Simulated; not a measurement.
# SnS, space group Cmcm: band-curvature effective masses by finite differences

Run with the program's Python interface.

`sns_mass.py`
```python
# -*- coding: utf-8 -*-
"""Band curvature masses of SnS."""

import dft as az
import numpy as np

vectors = np.array([
    [2.074, -5.74, 0.0],
    [2.074, 5.74, 0.0],
    [0.0, 0.0, 4.177],
])
crystal = (
    az.Lattice.of(vectors)
    .atom("Sn", (0.88, 0.12, 0.25))
    .atom("Sn", (0.12, 0.88, 0.75))
    .atom("S", (0.651, 0.349, 0.25))
    .atom("S", (0.349, 0.651, 0.75))
)

setup = (
    crystal.calculation()
    .functional("PBEsol")
    .pseudopotentials("paw")
    .kpoints(6)
    .occupations("fixed")
)
# find the band extrema among the mesh points first
outcome = setup.band_table().run(threads=1)
rep = outcome.report
levels = np.array(rep["eigenvalues_ev"])
filled = round(rep["n_electrons"] / 2)
edges = {"top filled band": (filled - 1, levels[:, filled - 1].argmax()), "lowest empty band": (filled, levels[:, filled].argmin())}
gap = levels[:, filled].min() - levels[:, filled - 1].max()
print(f"gap on the mesh {gap:.3f} eV")
if gap <= 0.05:
    print("no gap: band-edge masses have no meaning here")
    edges = {}
reciprocal = 2 * np.pi * np.linalg.inv(outcome.lattice.cell_ang).T
step = 0.006  # 1/A

# m/m_e = (hbar^2/m_e) / (d2E/dk2), with hbar^2/m_e = 7.61996 eV A^2
pairs = [(0, 1), (0, 2), (1, 2)]
moves = [sign * axis for axis in np.eye(3) for sign in (-1, 1)]
moves += [s1 * np.eye(3)[i] + s2 * np.eye(3)[j] for i, j in pairs for s1 in (1, -1) for s2 in (1, -1)]
for name, (band, index) in edges.items():
    together = int(np.sum(np.abs(levels[index] - levels[index, band]) < 2e-3))
    print(name, "at k =", np.round(rep["kpoints_frac"][index], 4), f"E = {levels[index, band]:.4f} eV, degeneracy {together}")
    centre = np.array(rep["kpoints_frac"][index]) @ reciprocal
    points = [centre] + [centre + step * move for move in moves]
    table = setup.band_structure(points, intervals=1, cartesian=True).run(threads=1).band_structure().channels[0].eigenvalues_ev
    if together > 1:
        level = np.flatnonzero(np.abs(levels[index] - levels[index, band]) < 2e-3)
        along = (table[1, level] + table[2, level] - 2 * table[0, level]) / step ** 2
        print("  degenerate level, no single mass tensor; masses of its branches along x:", np.round(7.61996 / along, 3), "m_e")
        continue
    e = table[:, band]
    hessian = np.diag((e[1:7:2] + e[2:7:2] - 2 * e[0]) / step ** 2)
    for (i, j), (pp, pm, mp, mm) in zip(pairs, e[7:].reshape(3, 4)):
        hessian[i, j] = hessian[j, i] = (pp - pm - mp + mm) / (4 * step ** 2)
    curvatures, axes = np.linalg.eigh(hessian)
    slope = (e[2:7:2] - e[1:7:2]) / (2 * step)
    print("  slope (eV A):", np.round(slope, 3) + 0.0, "" if np.abs(slope).max() < 0.05 else "- no extremum here, so these are local curvatures and no band-edge masses")
    for curvature, axis in zip(curvatures, axes.T):
        print(f"  principal mass {7.61996 / curvature:8.3f} m_e along", np.round(axis, 2) + 0.0)
```

```console
$ python sns_mass.py
DeckWarning: basis.ecutwfc = 420 eV, auto-derived from the records' recommended cutoffs: set by Sn (normal level)
gap on the mesh 0.605 eV
top filled band at k = [-0.5    -0.5     0.3333] E = 7.6763 eV, degeneracy 1
  slope (eV A): [ 0.     0.    -3.346] - no extremum here, so these are local curvatures and no band-edge masses
  principal mass   -0.103 m_e along [0. 0. 1.]
  principal mass   -0.247 m_e along [1. 0. 0.]
  principal mass   -2.009 m_e along [0. 1. 0.]
lowest empty band at k = [-0.5 -0.5  0. ] E = 8.2813 eV, degeneracy 1
  slope (eV A): [0. 0. 0.]
  principal mass    0.854 m_e along [1. 0. 0.]
  principal mass    0.695 m_e along [0. 0. 1.]
  principal mass    0.085 m_e along [ 0. -1.  0.]
```
(Warnings from the package without file and line.)

Caveats:
- Semilocal gaps usually lie well under measured ones.
- The computed bands are complete only to about 2.0 eV above the Fermi level.
- Of the deposited cell: it was measured well above room temperature.
- This is a high-temperature or high-pressure form, not the ambient phase.
- The structure is a deposited one; some such entries were measured under pressure or heat, so a shift against it needn't be the functional's error alone.
- Levels are Kohn-Sham eigenvalues on this mesh, without spin-orbit coupling.
- The masses are finite-difference curvatures at extrema found on a coarse mesh, which needn't be the true band edges; a step that is long against the gap makes them too heavy. Negative values are curvatures of valence bands (the hole mass is their size). Spin-orbit coupling is left out, and light masses scale with the Kohn-Sham gap.
- Timing: 20 s on 1 thread of Intel(R) Xeon(R) Processor @ 2.30GHz, with other jobs on the host, peak memory 0.6 GiB.
